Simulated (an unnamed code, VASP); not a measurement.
## ZnS: VASP beside the unnamed code

```
Zn S
1.0
    -0.85512    2.35159    2.35159
     2.35159   -0.85512    2.35159
     2.35159    2.35159   -0.85512
Zn S
1 1
Direct
  0.00000 0.00000 0.00000
  0.75000 0.75000 0.75000
```

Alike in both runs: task single point; functional r2SCAN; k mesh 8 × 8 × 8; occupations gaussian, width 0.05 eV; no spin polarisation.

```csv
,VASP,unnamed code
version,VASP 6.6.1,unnamed code
potentials or method,"VASP PAW PBE potentials, release 64 (Zn, S)","scalar-relativistic, plane waves, PAW"
plane-wave cutoff (eV),520,500
valence electrons in the cell,18,18
```

|  | VASP | unnamed code | unnamed code less VASP |
| --- | --- | --- | --- |
| gap on the k mesh at the Fermi level (eV) | 1.26 | 1.23 | -0.033 |
| least direct gap on the mesh (eV) | 1.50 | 1.47 | -0.037 |
| rms of the force components (eV/Å) | 11.553 | 11.160 | -0.3927 |

Atom by atom the forces differ by 0.393 eV/Å (rms over components). With one functional, cell and mesh, what is left measures potentials, basis and numerics.

Caveats: the PAW data sets were made with another functional, which shifts forces and pressure a little (VASP). r2SCAN opens gaps a little over a GGA but as a rule still falls short of measured ones. A k mesh can miss the band edges.

Run times:

- unnamed code: 17 s of wall time on 1 thread of an Arm Neoverse N1, started by `dft run input.yaml --threads 1 --pin off --max-ram 2560MiB --backend cpu --events-out ev --progress --plain --runs-dir out`.

Each time is that of a single run on a shared host, so it is rough. A time includes anything else that the run computed. The unnamed code was a development build. These times show the scale of the cost.
